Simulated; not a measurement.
**YSe: strong compression**

The task here is to estimate one member of a computed series from the others.

Program: an electronic-structure code. Level of theory: DFT, PBE, all-electron LAPW, scalar-relativistic. These are calculated values, not measurements.

2 further runs of the same task are left out: 2 that didn't finish.

## Starting point

The structure is cubic, space group Fm-3m (No. 225). Conventional cell: a = 5.703 Å, b = 5.703 Å, c = 5.703 Å, α = 90.00°, β = 90.00°, γ = 90.00°. Y (site symmetry m-3m) has 6 Se at 2.85 Å as nearest neighbours. Se (site symmetry m-3m) is surrounded by 6 Y at 2.85 Å.

As a file:

```xyz
2
Lattice="0.0000 2.8515 2.8515 2.8515 0.0000 2.8515 2.8515 2.8515 0.0000" Properties=species:S:1:pos:R:3 pbc="T T T"
Y     2.8515    2.8515    2.8515
Se    0.0000    0.0000    0.0000
```

Whether this phase is the stable one at these pressures isn't tested.

Atoms are numbered in the order of the input: Y1, Se2.

The first run:

Contents of input.yaml:

```yaml
crystal:
  lattice:
    - [0.0, 2.8515, 2.8515]
    - [2.8515, 0.0, 2.8515]
    - [2.8515, 2.8515, 0.0]
  atoms:
    - { symbol: "Y", position: [0.5, 0.5, 0.5] }
    - { symbol: Se, position: [0.0, 0.0, 0.0] }
kpoints:
  mp_grid: { grid: [9, 9, 9] }
  band_path:
    path:
      - [0.0, 0.0, 0.0]
      - [0.5, 0.0, 0.5]
      - [0.625, 0.25, 0.625]
      - [0.375, 0.375, 0.75]
      - [0.0, 0.0, 0.0]
      - [0.5, 0.5, 0.5]
      - [0.5, 0.25, 0.75]
      - [0.5, 0.0, 0.5]
    npoints: 14
scf:
  occupations: { method: fermi_dirac, width: 0.03 }
hamiltonian:
  xc: pbe
  pseudopotentials: { kind: all_electron, lapw: { basis_error: 0.001 } }
output:
  forces: true
  stress: true
  eigenvalues: true
  populations: true
```

On the command line:

```sh
> dft run input.yaml --threads 1 --pin off --max-ram 2048MiB --backend cpu --events-out ev --progress --plain --runs-dir out
```

Steps of the session up to this table: The reference volume, LAPW; Volume scaled by 0.55, LAPW; Volume scaled by 0.5, LAPW; Volume scaled by 0.4, LAPW.

One of the session's tables, all rows but one given; the rest of the session is left out.

| method | volume over the first | volume (Å³/atom) | pressure (GPa) |
| --- | --- | --- | --- |
| LAPW | 1 | 23.186 | 2.96 |
| LAPW | 0.55 | 12.752 | 189.92 |
| LAPW | 0.5 | 11.593 | 264.93 |
| LAPW | 0.4 | 9.274 | 524.54 |
| PAW | 1 | 23.186 | 2.96 |
| PAW | 0.55 | ? | ? |
| PAW | 0.5 | 11.593 | 264.81 |
| PAW | 0.4 | 9.274 | 524.18 |

**Question.** Estimate the row for PAW, 0.55.

**Answer.** volume (Å³/atom): 12.752; pressure (GPa): 189.85.

To keep in mind: Rows by PAW come from runs of the same series that aren't printed here. Warnings in the runs' records: stress scf threshold loose, gradients without spin orbit.

Cost: 12 timed runs behind this (inputs of 2 atoms) needed 0.65 to 8 s of wall time each (median 2.1 s), on one thread of Intel Xeon 6975P-C (Granite Rapids). The hosts were shared with other jobs. The program was a development build.
